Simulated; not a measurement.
MgO: the change of force along direction with displacement

All atoms of one element of a crystal moved along a line, all else fixed, by plane-wave density functional theory with PAW datasets, free energies less that of the undisturbed cell, pressure positive in compression; scalar-relativistic. The results are calculated, by an electronic-structure code.

The cell before atoms are moved (space group P6_3mc, No. 186):
```
MgO
1.0
      3.3078     0.0000     0.0000
     -1.6539     2.8646     0.0000
      0.0000     0.0000     4.9829
Mg O
2 2
Direct
  0.33330 0.66670 0.00220
  0.66670 0.33330 0.50220
  0.33330 0.66670 0.40240
  0.66670 0.33330 0.90240
```

Settings of every row: functional PBE; dispersion none; spin none; wave cutoff 420 eV; k mesh 9x9x6; occupations gaussian; smearing width 0.05 eV; k shift 0x0x0; start as given; moved element O; direction 0.57735, 0.57735, 0.57735 Cartesian unit vector.

Limits: odd k mesh can miss points on the zone edge; reference crystal is not relaxed; the cell comes from a prototype or a list of computed structures and needn't be the stable phase.

```
row  displacement (Å)  force along direction (eV/Å summed over the moved atoms)  energy change (eV a cell)  pressure (GPa)
  1              -0.3                                                      4.32                     0.6912           10.62
  2            -0.225                                                         ?                          ?               ?
  3             -0.15                                                      2.38                     0.1838           5.573
  4                 0                                                     -0.01                          0           3.346
  5             0.075                                                     -1.42                     0.0524            3.53
  6             0.225                                                     -4.89                     0.5124           7.011
  7               0.3                                                     -7.11                     0.9599          10.546
```

Question: what force along direction should row 2 give?

Worked fit of force along direction. Take t = displacement, in Å. The shown rows have t = -0.3, -0.15, 0, 0.075, 0.225, 0.3. Least squares give force along direction = 0.015 − 18.8 × t − 15.46 × t² eV/Å summed over the moved atoms; a straight line predicts inner rows, each left out in turn, worse (root mean square 0.57 against 0.12 eV/Å summed over the moved atoms). The rows lie off it by 0.06, -0.11, -0.03, 0.06, 0.11, -0.09 (root mean square 0.082 eV/Å summed over the moved atoms), a smooth pattern that one more power would take up: the form is only approximate. The withheld row has t = -0.225, so the fit gives 0.015 − 18.8 × (-0.225) − 15.46 × (-0.225)² = 3.46 eV/Å summed over the moved atoms.

The calculation gave 3.40 eV/Å summed over the moved atoms. The fit lies 0.06 eV/Å summed over the moved atoms (1.8 % of the value, 0.53 % of the column's range) above it; its largest miss of a shown row is 0.11 eV/Å summed over the moved atoms.

The other values of row 2: energy change 0.4011 eV a cell; pressure 7.792 GPa.
